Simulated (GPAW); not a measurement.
# HfS2 (P-3m1) in GPAW: further runs, part 2 of 3

GPAW 26.7.0. Earlier steps stand in the parts before.

**3. Band structure, PBE, spin-orbit coupling, no magnetisation**

run.py reads:

```python
import numpy as np
from ase import Atoms
from ase.dft.bandgap import bandgap
from ase.io import write
from ase.units import GPa
from gpaw import GPAW, PW
from gpaw.spinorbit import soc_eigenstates

atoms = Atoms(['Hf', 'S', 'S'],
              cell=[[3.63966418, 0.0, 0.0],
                    [-1.81983209, 3.1520416411, 0.0],
                    [0.0, 0.0, 6.05556247]],
              scaled_positions=[[0.0, 0.0, 0.0],
                                [0.3333333333, 0.6666666667, 0.23604795],
                                [0.6666666667, 0.3333333333, 0.76395205]],
              pbc=True)

calc = GPAW(mode=PW(600),
            xc='PBE',
            kpts={'size': (6, 6, 4), 'gamma': True},
            occupations={'name': 'fermi-dirac', 'width': 0.05},
            nbands=24,
            convergence={'density': 1e-05, 'energy': 1e-05},
            maxiter=150,
            txt='gpaw.txt')
atoms.calc = calc
energy = atoms.get_potential_energy()
forces = atoms.get_forces()
stress = atoms.get_stress()
calc.write('gs.gpw')
write('result.traj', atoms)
print(f'Energy: {energy:.6f} eV')
print('Forces (eV/A):')
print(forces.round(4))
print('Stress (GPa):', (stress / GPa).round(3))
print('Fermi level:', round(calc.get_fermi_level(), 4), 'eV')
print(f'Gap: {bandgap(calc)[0]:.4f} eV, direct: {bandgap(calc, direct=True)[0]:.4f} eV')

path = atoms.cell.bandpath('GMKGALHA,LM,KH', npoints=80, eps=1e-4)
bs_calc = calc.fixed_density(kpts=path, symmetry='off', nbands=38,
                             convergence={'bands': 'CBM+6.0', 'eigenstates': 1e-6}, txt='bands.txt')
bs = bs_calc.band_structure()
bs.write('bs.json')
print(f'Gap on the path: {bandgap(bs_calc)[0]:.4f} eV')

soc = soc_eigenstates(bs_calc, theta=90, phi=0)
np.savetxt('soc_bands.dat', soc.eigenvalues(), fmt='%.4f')
mesh = soc_eigenstates('gs.gpw', theta=90, phi=0)
np.savetxt('soc_mesh.dat', mesh.eigenvalues(), fmt='%.4f')
print('Fermi level with spin-orbit coupling:', round(mesh.fermi_level, 4), 'eV')
```

Potentials or basis: GPAW PAW data sets (gpaw-data 1.2.1), pw.

Run with:

```
$ OMP_NUM_THREADS=1 python run.py
```

gpaw.txt:

```text
__  _  _
 | _ |_)|_||  |
 |__||  | ||/\| - 26.7.0

Input parameters:
  mode=PW(ecut=600.0),
  convergence={'density': 1e-05, 'energy': 1e-05},
  kpts=MonkhorstPack(size=(6, 6, 4), gamma=True),
  maxiter=150,
  nbands=24,
  occupations=Occupations(name='fermi-dirac', width=0.05),
  xc=XC(name='PBE')

Diagonalizing LCAO Hamiltonian
Converting LCAO to pw mode

            S

        S

       Hf

Atoms  # Å, Bohr magnetons
|   | symbol |         x |        y |        z |    initial magnetic moments |
|---|--------|-----------|----------|----------|-----------------------------|
| 0 |     Hf |  0.000000 | 0.000000 | 0.000000 | ( 0.0000,  0.0000,  0.0000) |
| 1 |      S | -0.000000 | 2.101361 | 1.429403 | ( 0.0000,  0.0000,  0.0000) |
| 2 |      S |  1.819832 | 1.050681 | 4.626159 | ( 0.0000,  0.0000,  0.0000) |

Unit cell  # Å
| periodic |         x |        y |        z |  lengths |     angles |
|----------|-----------|----------|----------|----------|------------|
|      yes |  3.639664 | 0.000000 | 0.000000 | 3.639664 |  90.000000 |
|      yes | -1.819832 | 3.152042 | 0.000000 | 3.639664 |  90.000000 |
|      yes |  0.000000 | 0.000000 | 6.055562 | 6.055562 | 120.000000 |

Number of symmetries: 12
Symmetry operations  # r_c * U_cc + t_c -> r_c
|    | kind |            matrix            |
|----|------|------------------------------|
|  0 |  σ   |  1, 1, 0,  0,-1, 0,  0, 0, 1 |
|  1 |  S6  |  1, 1, 0, -1, 0, 0,  0, 0,-1 |
|  2 |  E   |  1, 0, 0,  0, 1, 0,  0, 0, 1 |
|  3 |  C2  |  1, 0, 0, -1,-1, 0,  0, 0,-1 |
|  4 |  C2  |  0, 1, 0,  1, 0, 0,  0, 0,-1 |
|  5 |  C3  |  0, 1, 0, -1,-1, 0,  0, 0, 1 |
|  6 |  S6  |  0,-1, 0,  1, 1, 0,  0, 0,-1 |
|  7 |  σ   |  0,-1, 0, -1, 0, 0,  0, 0, 1 |
|  8 |  σ   | -1, 0, 0,  1, 1, 0,  0, 0, 1 |
|  9 |  i   | -1, 0, 0,  0,-1, 0,  0, 0,-1 |
| 10 |  C3  | -1,-1, 0,  1, 0, 0,  0, 0, 1 |
| 11 |  C2  | -1,-1, 0,  0, 1, 0,  0, 0,-1 |

BZ-sampling:
  Number of BZ points: 144
  Number of IBZ points: 24

  Monkhorst-Pack size: [6, 6, 4]
  Monkhorst-Pack shift: [0.08333333333333333, 0.08333333333333333, 0.125]

K-points  # in reciprocal-cell coordinates
|     |                                coordinates |     weight |
|-----|--------------------------------------------|------------|
|   0 | (  0.00000000,   0.00000000,   0.00000000) | 0.00694444 |
|   1 | (  0.00000000,   0.00000000,   0.25000000) | 0.01388889 |
|   2 | (  0.00000000,   0.00000000,   0.50000000) | 0.00694444 |
|   3 | (  0.16666667,   0.00000000,  -0.25000000) | 0.04166667 |
|   4 | (  0.16666667,   0.00000000,   0.00000000) | 0.04166667 |
|   5 | (  0.16666667,   0.00000000,   0.25000000) | 0.04166667 |
|   6 | (  0.16666667,   0.00000000,   0.50000000) | 0.04166667 |
|   7 | (  0.33333333,  -0.16666667,   0.00000000) | 0.04166667 |
|   8 | (  0.33333333,  -0.16666667,   0.25000000) | 0.08333333 |
|   9 | (  0.33333333,  -0.16666667,   0.50000000) | 0.04166667 |
| ... |                                            |            |
|  23 | (  0.50000000,   0.50000000,   0.50000000) | 0.02083333 |

Plane wave coefficients: 2364
Cutoff: 600.0 eV

Spin-components: 1 (collinear spins)
Bands:           24
Projectors:      16
Spin-degeneracy: 2
Datatype:        complex128

Parallelization:
  kpt:    1
  domain: 1
  band:   1

Density:
  Valence electrons: 24.0
  Components: 1
  Grid points: [21 21 35]
  Charge: 0.0  # |e|

Potential:
  Grid points: [21 21 35]

species:
  Hf:
    name:    Hafnium
    Z:       72.0
    valence: 12
    core:    60
    charge:  0.0  # [|e|]
    compensation charges:
      type: gauss
      rc: 0.41  # [Å]
      lmax: 2
    cutoffs:
      filter: 2.36  # [Å]
      core: 4.02  # [Å]
    projectors
    | kind |    occ | energy [eV] | rcut [Å] |
    |------|--------|-------------|----------|
    |   5s |  2.000 |     -66.831 |    1.397 |
    |   6s |  2.000 |      -5.097 |    1.397 |
    |   5p |  6.000 |     -35.599 |    1.307 |
    |   6p |  0.000 |      -1.401 |    1.307 |
    |   5d |  2.000 |      -2.699 |    1.334 |
    |    d |        |      24.513 |    1.334 |

    Using partial waves for Hf as LCAO basis

  S:
    name:    Sulfur
    Z:       16.0
    valence: 6
    core:    10
    charge:  0.0  # [|e|]
    compensation charges:
      type: gauss
      rc: 0.24  # [Å]
      lmax: 2
    cutoffs:
      filter: 1.77  # [Å]
      core: 1.66  # [Å]
    projectors
    | kind |    occ | energy [eV] | rcut [Å] |
    |------|--------|-------------|----------|
    |   3s |  2.000 |     -17.254 |    0.974 |
    |   3p |  4.000 |      -7.008 |    0.979 |
    |    s |        |       9.957 |    0.974 |
    |    p |        |      20.203 |    0.979 |
    |    d |        |       0.000 |    0.900 |

    Using partial waves for S as LCAO basis

Reference energy: -431601.355070  # eV

eigensolver:
  PPCG
  Converge bands: occupied
  niter=2

density mixing:
  MSR1-Mixer
  Pratt-step length: 0.05
  Maximum mixing coefficient: 0.75
  Old densities: 10
  SVD Regularization: 0.005
  Good broyden scale: 1.0
  Trust region scale: 1.0
  Backstep threshold: 4.0
  History deletion threshold: 6.0
  Fourier metric: weight=20.0, sigma=0.015

occupation numbers:
  Fermi-Dirac:
    width: 0.0500  # eV

poisson solver:
  ecut: 4800.0  # eV

xc functional:
  name: PBE with 2 nearest neighbor stencil

convergence criteria:
- Maximum integral of absolute [dens]ity change: 1e-05 electrons / valence electron
- Maximum [total energy] change in last 3 cyles: 1e-05 eV / valence electron
- Maximum integral of absolute [eigenst]ate change: 4e-08 eV^2 / valence electron
maximum number of iterations: 150

SCF iterations
|iter     | |      energy | eigst |  dens |
|---------|-|-------------|-------|-------|
|iter:   1| |  -21.237738 | -0.04 |       |
|iter:   2| |  -21.049215 | -1.89 | -1.01 |
|iter:   3| |  -20.420151 | -1.31 | -1.06 |
|iter:   4| |  -20.418857 | -2.51 | -1.58 |
|iter:   5| |  -20.415295 | -3.31 | -1.83 |
|iter:   6| |  -20.414856 | -3.67 | -2.08 |
|iter:   7| |  -20.414867 | -5.49 | -3.31 |
|iter:   8| |  -20.414870c| -6.80 | -3.72 |
|iter:   9| |  -20.414870c| -8.05c| -4.63 |
|iter:  10| |  -20.414870c| -8.92c| -5.48c|

Converged in 10 steps
Energy contributions relative to reference atoms: (reference = -431601.355070)

Energy contributions:
  Kinetic:          22.282035
  Coulomb:         -24.669325
  Zero:             -0.207798
  External:          0.000000
  Xc:              -17.819781
  Entropy:          -0.000001
  Spinorbit:         0.000000
  ----------------------------
  Free energy:     -20.414870
  Extrapolated:    -20.414870

dipole moment: (-6.613684, -11.455237, -22.007293)  # |e|*Ang

Fermi level: 5.413
Eigenvalues  # (at kpt = [0.000, 0.000, 0.000])
| band index |      eig [eV] | occ [0-2] |
|------------|---------------|-----------|
|          0 |       -57.059 |     2.000 |
|        ... |               |           |
|          4 |        -8.169 |     2.000 |
|          5 |        -6.526 |     2.000 |
|          6 |         0.289 |     2.000 |
|          7 |         2.075 |     2.000 |
|          8 |         2.075 |     2.000 |
|          9 |         4.757 |     2.000 |
[... 8 lines left out ...]
|         18 |        10.717 |     0.000 |
|         19 |        14.417 |     0.000 |
|        ... |               |           |
|         23 |        18.950 |     0.000 |

Gap: 1.225 eV
Transition (v -> c):
  (s=0, k=0, n=11, [0.00, 0.00, 0.00]) -> (s=0, k=23, n=12, [0.50, 0.50, 0.50])
Direct/indirect transitions are different
Direct gap: 1.978 eV
Transition at: (s=0, k=4, n=11, [0.17, 0.00, 0.00])

Forces  # eV/Ang
|       x |        y |        z |
|---------|----------|----------|
| 0.00000 | -0.00000 |  0.00000 |  # Hf   0
| 0.00000 |  0.00000 |  0.23706 |  # S    1
| 0.00000 |  0.00000 | -0.23706 |  # S    2

Stress tensor  # eV/Ang^3
|         x |         y |         z |
|-----------|-----------|-----------|
| -0.011494 |  0.000000 |  0.000000 |
|  0.000000 | -0.011494 | -0.000000 |
|  0.000000 | -0.000000 | -0.015655 |

# Writing to gs.gpw (mode='')
```

Results:

```
Free energy             : -20.4149 eV
Pressure                : 2.1 GPa
Largest force           : 0.237 eV/Å
Band gap on the k mesh  : 1.13 eV, indirect (least direct gap 1.91 eV)
Band gap along the path : 1.13 eV, indirect (least direct gap 1.91 eV)
```

Forces in eV/Å, atoms in the order of the input:
```
Hf   0.000  0.000  0.000
S    0.000  0.000  0.237
S    0.000  0.000 -0.237
```

Stress tensor (GPa, compression positive):
```
1.84 0.00 0.00
0.00 1.84 0.00
0.00 0.00 2.51
```

Levels at the corners of the path, in eV from the valence-band top:
```
point  band 22  band 23  band 24  band 25  band 26  band 27
    Γ    -0.05     0.00     0.00     1.91     1.91     1.96
    M    -1.79    -1.23    -1.23     1.27     1.27     3.84
    K    -2.04    -1.61    -1.61     2.54     2.54     3.54
    Γ    -0.05     0.00     0.00     1.91     1.91     1.96
    A    -0.25    -0.09    -0.09     1.90     1.90     1.93
    L    -1.17    -0.85    -0.85     1.13     1.13     3.85
    H    -1.80    -1.79    -1.79     2.69     2.69     3.28
    A    -0.25    -0.09    -0.09     1.90     1.90     1.93
    L    -1.17    -0.85    -0.85     1.13     1.13     3.85
    M    -1.79    -1.23    -1.23     1.27     1.27     3.84
    K    -2.04    -1.61    -1.61     2.54     2.54     3.54
    H    -1.80    -1.79    -1.79     2.69     2.69     3.28
```

Caveat: spin-orbit coupling was added after a scalar SCF, so levels and gaps hold it while energy, forces, pressure and moments don't; this program's spin-orbit splittings come out too wide for heavy elements; this functional lacks dispersion, which binds the layers, so the pressure and a relaxed spacing across them are unreliable.

**4. Band structure, LDA**

run.py reads:

```python
from ase.dft.bandgap import bandgap
from ase.io import read, write
from ase.units import GPa
from gpaw import GPAW, PW

atoms = read('POSCAR')

calc = GPAW(mode=PW(600),
            xc='LDA',
            kpts={'size': (8, 8, 5), 'gamma': True},
            occupations={'name': 'fermi-dirac', 'width': 0.05},
            nbands=24,
            convergence={'density': 1e-05, 'energy': 1e-05},
            maxiter=150,
            txt='gpaw.txt')
atoms.calc = calc
energy = atoms.get_potential_energy()
forces = atoms.get_forces()
stress = atoms.get_stress()
calc.write('gs.gpw')
write('result.traj', atoms)
print(f'Energy: {energy:.6f} eV')
print('Forces (eV/A):')
print(forces.round(4))
print('Stress (GPa):', (stress / GPa).round(3))
print('Fermi level:', round(calc.get_fermi_level(), 4), 'eV')
print(f'Gap: {bandgap(calc)[0]:.4f} eV, direct: {bandgap(calc, direct=True)[0]:.4f} eV')

path = atoms.cell.bandpath('GMKGALHA,LM,KH', npoints=60, eps=1e-4)
bs_calc = calc.fixed_density(kpts=path, symmetry='off', nbands=38,
                             convergence={'bands': 'CBM+6.0', 'eigenstates': 1e-6}, txt='bands.txt')
bs = bs_calc.band_structure()
bs.write('bs.json')
print(f'Gap on the path: {bandgap(bs_calc)[0]:.4f} eV')
```

POSCAR reads:

```
HfS2
1.0
    3.6396641800      0.0000000000      0.0000000000
   -1.8198320900      3.1520416411      0.0000000000
    0.0000000000      0.0000000000      6.0555624700
Hf S
1 2
Direct
    0.0000000000      0.0000000000      0.0000000000
    0.3333333333      0.6666666667      0.2360479500
    0.6666666667      0.3333333333      0.7639520500
```

Potentials or basis: the program's PAW data sets (release 1.2.1) made for this functional, pw.

Run with:

```
$ OMP_NUM_THREADS=1 python run.py
```

gpaw.txt:

```text
__  _  _
 | _ |_)|_||  |
 |__||  | ||/\| - 26.7.0

Input parameters:
  mode=PW(ecut=600.0),
  convergence={'density': 1e-05, 'energy': 1e-05},
  kpts=MonkhorstPack(size=(8, 8, 5), gamma=True),
  maxiter=150,
  nbands=24,
  occupations=Occupations(name='fermi-dirac', width=0.05),
  xc=XC(name='LDA')

Diagonalizing LCAO Hamiltonian
Converting LCAO to pw mode

            S

        S

       Hf

Atoms  # Å, Bohr magnetons
|   | symbol |         x |        y |        z |    initial magnetic moments |
|---|--------|-----------|----------|----------|-----------------------------|
| 0 |     Hf |  0.000000 | 0.000000 | 0.000000 | ( 0.0000,  0.0000,  0.0000) |
| 1 |      S | -0.000000 | 2.101361 | 1.429403 | ( 0.0000,  0.0000,  0.0000) |
| 2 |      S |  1.819832 | 1.050681 | 4.626159 | ( 0.0000,  0.0000,  0.0000) |

Unit cell  # Å
| periodic |         x |        y |        z |  lengths |     angles |
|----------|-----------|----------|----------|----------|------------|
|      yes |  3.639664 | 0.000000 | 0.000000 | 3.639664 |  90.000000 |
|      yes | -1.819832 | 3.152042 | 0.000000 | 3.639664 |  90.000000 |
|      yes |  0.000000 | 0.000000 | 6.055562 | 6.055562 | 120.000000 |

Number of symmetries: 12
Symmetry operations  # r_c * U_cc + t_c -> r_c
|    | kind |            matrix            |
|----|------|------------------------------|
|  0 |  σ   |  1, 1, 0,  0,-1, 0,  0, 0, 1 |
|  1 |  S6  |  1, 1, 0, -1, 0, 0,  0, 0,-1 |
|  2 |  E   |  1, 0, 0,  0, 1, 0,  0, 0, 1 |
|  3 |  C2  |  1, 0, 0, -1,-1, 0,  0, 0,-1 |
|  4 |  C2  |  0, 1, 0,  1, 0, 0,  0, 0,-1 |
|  5 |  C3  |  0, 1, 0, -1,-1, 0,  0, 0, 1 |
|  6 |  S6  |  0,-1, 0,  1, 1, 0,  0, 0,-1 |
|  7 |  σ   |  0,-1, 0, -1, 0, 0,  0, 0, 1 |
|  8 |  σ   | -1, 0, 0,  1, 1, 0,  0, 0, 1 |
|  9 |  i   | -1, 0, 0,  0,-1, 0,  0, 0,-1 |
| 10 |  C3  | -1,-1, 0,  1, 0, 0,  0, 0, 1 |
| 11 |  C2  | -1,-1, 0,  0, 1, 0,  0, 0,-1 |

BZ-sampling:
  Number of BZ points: 320
  Number of IBZ points: 40

  Monkhorst-Pack size: [8, 8, 5]
  Monkhorst-Pack shift: [0.0625, 0.0625, 0.0]

K-points  # in reciprocal-cell coordinates
|     |                                coordinates |     weight |
|-----|--------------------------------------------|------------|
|   0 | (  0.00000000,   0.00000000,   0.00000000) | 0.00312500 |
|   1 | (  0.00000000,   0.00000000,   0.20000000) | 0.00625000 |
|   2 | (  0.00000000,   0.00000000,   0.40000000) | 0.00625000 |
|   3 | (  0.12500000,   0.00000000,  -0.40000000) | 0.01875000 |
|   4 | (  0.12500000,   0.00000000,  -0.20000000) | 0.01875000 |
|   5 | (  0.12500000,   0.00000000,   0.00000000) | 0.01875000 |
|   6 | (  0.12500000,   0.00000000,   0.20000000) | 0.01875000 |
|   7 | (  0.12500000,   0.00000000,   0.40000000) | 0.01875000 |
|   8 | (  0.25000000,  -0.12500000,   0.00000000) | 0.01875000 |
[... 73 lines left out ...]
    |    d |        |       0.000 |    0.900 |

    Using partial waves for S as LCAO basis

Reference energy: -431290.496375  # eV

eigensolver:
  PPCG
  Converge bands: occupied
  niter=2

density mixing:
  MSR1-Mixer
  Pratt-step length: 0.05
  Maximum mixing coefficient: 0.75
  Old densities: 10
  SVD Regularization: 0.005
  Good broyden scale: 1.0
  Trust region scale: 1.0
  Backstep threshold: 4.0
  History deletion threshold: 6.0
  Fourier metric: weight=20.0, sigma=0.015

occupation numbers:
  Fermi-Dirac:
    width: 0.0500  # eV

poisson solver:
  ecut: 4800.0  # eV

xc functional:
  name: None

convergence criteria:
- Maximum integral of absolute [dens]ity change: 1e-05 electrons / valence electron
- Maximum [total energy] change in last 3 cyles: 1e-05 eV / valence electron
- Maximum integral of absolute [eigenst]ate change: 4e-08 eV^2 / valence electron
maximum number of iterations: 150

SCF iterations
|iter     | |      energy | eigst |  dens |
|---------|-|-------------|-------|-------|
|iter:   1| |  -23.249265 | -0.03 |       |
|iter:   2| |  -23.064041 | -1.90 | -1.03 |
|iter:   3| |  -22.427450 | -1.36 | -1.08 |
|iter:   4| |  -22.415490 | -2.59 | -1.60 |
|iter:   5| |  -22.409579 | -3.38 | -1.86 |
|iter:   6| |  -22.407637 | -3.88 | -2.12 |
|iter:   7| |  -22.407637 | -5.63 | -3.33 |
|iter:   8| |  -22.407638c| -6.96 | -3.78 |
|iter:   9| |  -22.407639c| -7.59c| -4.69 |
|iter:  10| |  -22.407639c| -8.31c| -5.52c|

Converged in 10 steps
Energy contributions relative to reference atoms: (reference = -431290.496375)

Energy contributions:
  Kinetic:          15.996315
  Coulomb:         -19.090206
  Zero:             -0.250351
  External:          0.000000
  Xc:              -19.063395
  Entropy:          -0.000002
  Spinorbit:         0.000000
  ----------------------------
  Free energy:     -22.407639
  Extrapolated:    -22.407639

dipole moment: (-6.631861, -11.486720, -22.067777)  # |e|*Ang

Fermi level: 5.115
Eigenvalues  # (at kpt = [0.000, 0.000, 0.000])
| band index |      eig [eV] | occ [0-2] |
|------------|---------------|-----------|
|          0 |       -57.265 |     2.000 |
|        ... |               |           |
|          4 |        -8.388 |     2.000 |
|          5 |        -6.714 |     2.000 |
|          6 |        -0.024 |     2.000 |
|          7 |         1.812 |     2.000 |
|          8 |         1.812 |     2.000 |
|          9 |         4.521 |     2.000 |
[... 8 lines left out ...]
|         18 |        10.326 |     0.000 |
|         19 |        14.073 |     0.000 |
|        ... |               |           |
|         23 |        18.546 |     0.000 |

Gap: 1.056 eV
Transition (v -> c):
  (s=0, k=5, n=11, [0.12, 0.00, 0.00]) -> (s=0, k=39, n=12, [0.50, 0.50, 0.40])
Direct/indirect transitions are different
Direct gap: 1.762 eV
Transition at: (s=0, k=12, n=11, [0.25, 0.00, -0.20])

Forces  # eV/Ang
|        x |        y |        z |
|----------|----------|----------|
| -0.00000 | -0.00000 |  0.00000 |  # Hf   0
|  0.00000 |  0.00000 | -0.20478 |  # S    1
|  0.00000 |  0.00000 |  0.20478 |  # S    2

Stress tensor  # eV/Ang^3
|        x |         y |         z |
|----------|-----------|-----------|
| 0.028035 |  0.000000 |  0.000000 |
| 0.000000 |  0.028035 | -0.000000 |
| 0.000000 | -0.000000 |  0.017352 |

# Writing to gs.gpw (mode='')
```

Results:

```
Free energy             : -22.4076 eV
Pressure                : -3.9 GPa
Largest force           : 0.205 eV/Å
Band gap on the k mesh  : 1.06 eV, indirect (least direct gap 1.76 eV)
Band gap along the path : 1.03 eV, indirect (least direct gap 1.82 eV)
```

Forces on the atoms (eV/Å):
```
Hf   0.000  0.000  0.000
S    0.000  0.000 -0.205
S    0.000  0.000  0.205
```

Levels at the corners of the path, in eV from the valence-band top:
```csv
point,band 10,band 11,band 12,band 13,band 14,band 15
Γ,-0.07,-0.03,-0.03,1.85,1.85,2.52
M,-2.43,-1.79,-1.24,1.19,3.86,3.87
K,-2.05,-2.05,-1.64,2.43,3.59,3.59
Γ,-0.07,-0.03,-0.03,1.85,1.85,2.52
A,-1.69,-0.12,-0.12,1.82,1.82,2.78
L,-2.31,-1.06,-0.90,1.03,3.85,3.91
H,-2.06,-1.77,-1.77,2.60,3.28,3.28
A,-1.69,-0.12,-0.12,1.82,1.82,2.78
L,-2.31,-1.06,-0.90,1.03,3.85,3.91
M,-2.43,-1.79,-1.24,1.19,3.86,3.87
K,-2.05,-2.05,-1.64,2.43,3.59,3.59
H,-2.06,-1.77,-1.77,2.60,3.28,3.28
```

Caveat: spin-orbit coupling is left out, which moves the levels of the heavy elements.

[end of part 2 of 3]
